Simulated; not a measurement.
# NbRu (P4/mmm): further runs

The runs below take NbRu through relaxation of cell and atoms, with LDA.

All numbers are computed with an electronic-structure code; they aren't measurements. Logs are shortened: lines on timing, memory, paths and dates and some standing lists are left out, and cuts for length are marked.

**1. The structure**

The structure is tetragonal, space group P4/mmm (No. 123). Conventional cell: a = 3.000 Å, b = 3.000 Å, c = 3.380 Å, α = 90.00°, β = 90.00°, γ = 90.00°. Around Ru (site symmetry 4/mmm) lie 8 Nb at 2.71 Å and 4 Ru at 3.00 Å. Around Nb (site symmetry 4/mmm) lie 8 Ru at 2.71 Å and 4 Nb at 3.00 Å.

**2. Relaxation of cell and atoms, LDA**

The input, input.yaml:

```yaml
crystal:
  lattice:
    - [3.0, 0.0, 0.0]
    - [0.0, 3.0, 0.0]
    - [0.0, 0.0, 3.38]
  atoms:
    - { symbol: Ru, position: [0.5, 0.5, 0.5] }
    - { symbol: Nb, position: [0.0, 0.0, 0.0] }
hamiltonian:
  xc: lda
  pseudopotentials: { kind: paw }
kpoints:
  mp_grid: { grid: [9, 9, 8] }
scf:
  occupations: { method: fermi_dirac, width: 0.05 }
output:
  forces: true
  stress: true
  eigenvalues: true
relax:
  f_tol: 0.01
  max_steps: 40
  cell: { stress_tol: 0.05 }
```

Potentials or basis: built-in PAW.

Started as:

```bash
> dft run input.yaml --threads 2 --pin off --max-ram 5632MiB --backend cpu --events-out ev --progress --plain --runs-dir out
```

What it wrote:

```text
Warning: RAYON_NUM_THREADS=2 ignored (pool sized by the plan → 2); use --threads N
Engine: dft, aarch64-unknown-linux-gnu
Pseudopotentials: kind: paw
Pseudopotential: Ru, paw, valence charge 16, recommended cutoff 420 eV (normal), Ru.paw
Pseudopotential: Nb, paw, valence charge 13, recommended cutoff 420 eV (normal), Nb.paw
Functional definition: SPW92
  exchange = slater_x
  correlation = pw_c
Crystal: 2 atoms, lattice volume = 30.420 Å³
Basis set: ecut = 420 eV, 595 PW (Γ)
Bands: 19, of which v1, the nominal top of the filled ones, is band 15 counted from 1 (14 counted from 0)
Symmetry: 16 space group operations
Space group: P4/mmm (ITA 123), of the structure as read, at distance tolerance 3.1e-5 Å
k-points: 75 of 648
Non-local potential: Ru, projectors of the file, l = 0: 3, l = 1: 2, l = 2: 2, l = 3: 1
Non-local potential: Nb, projectors of the file, l = 0: 3, l = 1: 2, l = 2: 2, l = 3: 1
PAW form: soft (Blöchl's): semilocal exchange-correlation on the pseudo side does not see the compensation charge
PAW frozen core: Ru, regenerated for the run's functional, and the local potential with it (the file was generated under x = pbe(κ = 0.804, μ = 0.2195149727645171), c = pbe(β = 0.06672455060314922))
PAW frozen core: Nb, regenerated for the run's functional, and the local potential with it (the file was generated under x = pbe(κ = 0.804, μ = 0.2195149727645171), c = pbe(β = 0.06672455060314922))
PAW one-centre angular grid: Ru, 590 points (default); XC on 64 Gauss nodes
PAW one-centre angular grid: Nb, 590 points (default); XC on 64 Gauss nodes
Initial density: superposition of atomic densities (neutral atoms: chi_scale 0, normalization atom), corrected by the library's trained network
Initial wavefunctions: pseudopotential atomic-orbital guess
Functional: x = slater, c = lda
SCF iter   1: F=—  HF=-10201.218979 eV  |F-HF|=—  |Δ(HF+E_count)|=         —  Δρ=7.84e-3  dr2=5.99e-3  ethr=1.77e-3  ⟨swp⟩=5.1  Hψ=6001  notcnv=0
preconditioner: auto → none  [metal: Δε(μ)=0.017 eV  Ē_g=5.291 eV  σ=0.050 eV  W_gap=0.08  n_scr=6 (ndim 8)  ℏωp=24.3 eV  f_vac=0.000  D(μ)=3.26/eV (n_scr^D=40)  sad-step TF]
SCF iter   2: F=—  HF=-10201.218586 eV  |F-HF|=—  |Δ(HF+E_count)|=   3.93e-4  Δρ=4.03e-3  dr2=1.64e-3  ethr=2.06e-5  ⟨swp⟩=2.1  Hψ=2938  notcnv=0
SCF iter   3: F=—  HF=-10201.218147 eV  |F-HF|=—  |Δ(HF+E_count)|=   4.39e-4  Δρ=3.65e-4  dr2=4.15e-5  ethr=5.67e-6  ⟨swp⟩=2.2  Hψ=2025  notcnv=0
SCF iter   4: F=—  HF=-10201.218140 eV  |F-HF|=—  |Δ(HF+E_count)|=   6.94e-6  Δρ=1.15e-4  dr2=5.29e-6  ethr=1.43e-7  ⟨swp⟩=2.0  Hψ=2426  notcnv=0
iter 5 did not close the SCF: its close was put off for the readings that it lacked (scf_convergence_deferred on its scf_iter line)
SCF iter   5: F=-10201.218138 eV  HF=-10201.218138 eV  |F-HF|=3.40e-8  |Δ(HF+E_count)|=   1.41e-6  Δρ=1.77e-5  dr2=6.46e-8  ethr=1.82e-8  ⟨swp⟩=2.3  Hψ=2102  notcnv=0
SCF iter   6: F=-10201.218138 eV  HF=-10201.218138 eV  |F-HF|=3.29e-9  |Δ(HF+E_count)|=   2.86e-9  Δρ=4.62e-6  dr2=4.80e-9  ethr=2.23e-10  ⟨swp⟩=2.2  Hψ=5309  notcnv=0
SCF 1 converged in 6 iterations: F = -10201.218138 eV  dr2 = 4.80e-9
relax step   1: F+E_penalty+E_count = -10201.21813844 eV  Δ(F+E_penalty+E_count) = +0.000e0 eV  max|allowed force component| = 3.155e-30 eV/Å  Δτ_max = 0.0000 Å  P = -0.420 GPa  Ω = 30.420 Å³  (6 SCF iters, dr2 threshold 1.00e-7 eV, accepted)
[... 55 lines left out ...]
SCF iter   7: F=-10201.220243 eV  HF=-10201.220243 eV  |F-HF|=1.82e-12  |Δ(HF+E_count)|=  1.82e-12  Δρ=1.53e-9  dr2=5.88e-16  ethr=1.00e-12  ⟨swp⟩=2.4  Hψ=4332  notcnv=0
SCF 5 converged in 7 iterations: F = -10201.220243 eV  dr2 = 5.88e-16
relax step   5: F+E_penalty+E_count = -10201.22024335 eV  Δ(F+E_penalty+E_count) = +5.831e-6 eV  max|allowed force component| = 1.972e-31 eV/Å  Δτ_max = 0.0000 Å  P = +0.014 GPa  Ω = 30.376 Å³  stress off target by 2.49e-2 GPa  SCF on the basis re-selected at this cell (its energy is not comparable with the rows above)  (7 SCF iters)
basis re-selected at this cell: Δ(F+E_penalty+E_count) = +5.831e-6 eV, ΔP = -0.000 GPa vs the last step (what re-selecting the basis moved, of the pressure what is left beyond the Pulay correction that the steps carried, after the strain that the cell walked since its last selection, with what the two solves' SCF thresholds leave and, on support functions, any second-order correction that the steps lacked; it is no measure of the basis error at this ecutwfc). This SCF's stress stands 2.49e-2 GPa from its target on what of the cell is left free (relax.cell.stress_tol is 5.00e-2 GPa) and its largest allowed force component is 1.97e-31 eV/Å (relax.f_tol is 1.00e-2 eV/Å): within both
SCF converged after 7 iterations
Free energy (F): -10201.220243 eV
Harris-Foulkes:  -10201.220243 eV  (|F-HF|=1.82e-12)
Internal energy: -10201.196421 eV  (E = F + TS)
E sigma→0 (E₀):  -10201.208332 eV
Entropy (-TS):   -0.023822 eV (-11.911 meV/atom)
Fermi energy:    21.495288 eV
--- Per-component energies (eV) ---
  E_band       = -119.220795
  E_kinetic    = 913.537788
  E_local      = -2013.104600  (includes V_loc(G=0)·N_el)
  E_nonlocal   = 472.417859
  E_hartree    = 648.893980
  E_xc         = -365.439223
  E_vxc        = -453.440430  (∫ρ·V_xc dr)
  E_paw        = -6306.748784  (= ΣΔE_a)
  E_vpaw       = -336.419151  (= ΣTr[D̂ρ^β])
  E_aug_tail   = -0.000220  (compensation charges beyond the density's cutoff)
  E_ewald      = -3551.750601
  E_core_change = 0.997379  (= ΣΔE_core)
  E_smearing   = -0.023822  (= −TS)
  E_closure    = -0.000000  (closes the sum)
  Σ components = -10201.220243   (vs F -10201.220243, Δ=0.00e0)
--- Forces (eV/Å), atoms counted from 1 ---
  atom   1  Ru     0.00000000     0.00000000     0.00000000
  atom   2  Nb     0.00000000     0.00000000     0.00000000
  max |Σ_I F_I| component: 3.94e-31 eV/Å
--- Stress (GPa, compression-positive) ---
        0.024881       0.000000       0.000000
        0.000000       0.024881       0.000000
        0.000000       0.000000      -0.006833
  P = ⅓ Tr σ = 0.0143 GPa (0.143 kbar)
--- Band table (eV; the first three rows and the last of 75) ---
  k-point 0: bands = ["-51.2811", "-33.6886", "-21.3732", "-21.2760", "-21.2760", "-9.7059", "-9.5282", "-9.5282", "13.9204", "15.4943", "15.7269", "19.0668", "19.0668", "19.9674", "21.8055", "23.1062", "25.2847", "25.4790", "25.4790"]
  k-point 1: bands = ["-51.2805", "-33.6876", "-21.3778", "-21.2744", "-21.2744", "-9.7488", "-9.5301", "-9.5301", "14.2264", "15.7245", "15.8763", "19.1212", "19.1212", "20.0559", "21.4501", "23.0806", "24.7959", "24.7959", "25.1035"]
  k-point 2: bands = ["-51.2790", "-33.6852", "-21.3889", "-21.2706", "-21.2706", "-9.8511", "-9.5345", "-9.5345", "15.0702", "16.3117", "16.3213", "19.2929", "19.2929", "20.2938", "20.5593", "22.8915", "23.5267", "23.5267", "24.6497"]
  k-point 74: bands = ["-51.2497", "-33.5602", "-21.4279", "-21.4267", "-21.3896", "-10.0609", "-10.0572", "-9.8594", "17.7605", "17.8864", "18.2591", "18.6180", "18.7764", "18.8644", "21.1685", "21.9839", "24.6459", "25.5486", "29.4824"]
--- Relaxed structure (4 steps of the walk, 4 accepted, 1 SCFs on fresh bases) ---
  F+E_penalty+E_count = -10201.22024335 eV   max|allowed force component| = 1.972e-31 eV/Å   (the final SCF, on the basis selected at the relaxed cell)
  cell:  # Å, volume = 30.3761 Å³
    - [3.0150769198251584, -1.9376269477262604e-34, 0.0]
    - [-2.0533061684860372e-34, 3.0150769198251584, 0.0]
    - [0.0, 0.0, 3.341454581275664]
  atoms:
    - { symbol: Ru, position: [0.5, 0.5, 0.5] }
    - { symbol: Nb, position: [1.6049416203226965e-35, 1.0030885127016853e-36, 0.0] }
```

Wall time 6.1 s (2 threads of Arm Neoverse V2, shared host); peak memory 0.34 GiB.

Results:

```yaml
Free_energy: -10201.2202 eV
Relaxed_volume: 15.19 Å³/atom
Relaxed_cell: a = 3.015 Å, b = 3.015 Å, c = 3.341 Å, α = 90.00°, β = 90.00°, γ = 90.00°
Space_group_after_relaxing_to_0.05_Å: P4/mmm (No. 123)
Energy_gained_by_relaxing: 1.1 meV/atom
Ionic_steps: 5
Pressure_after_relaxing: 0.0 GPa
Band_gap_on_the_k_mesh: none (metal or under the smearing width)
```

Step by step:
```csv
step,energy change (eV),largest force (eV/Å),volume (Å³)
1,0.0000,0.0000,30.42
2,-0.0019,0.0000,30.31
3,-0.0021,0.0000,30.40
4,-0.0021,0.0000,30.38
5,-0.0021,0.0000,30.38
```

Final structure:
```yaml
crystal:
  lattice:
    - [3.01508, 0.00000, 0.00000]
    - [0.00000, 3.01508, 0.00000]
    - [0.00000, 0.00000, 3.34145]
  atoms:
    - { symbol: Ru, position: [0.50000, 0.50000, 0.50000] }
    - { symbol: Nb, position: [0.00000, 0.00000, 0.00000] }
```

Caveat: the plane-wave basis is chosen anew once the cell has moved, so the energies of steps on either side of that aren't comparable; the PAW data sets come from PBE, with cores solved anew for the run's functional, which leaves a small shift of forces and pressure.

(Part 1 of 2 ends here.)
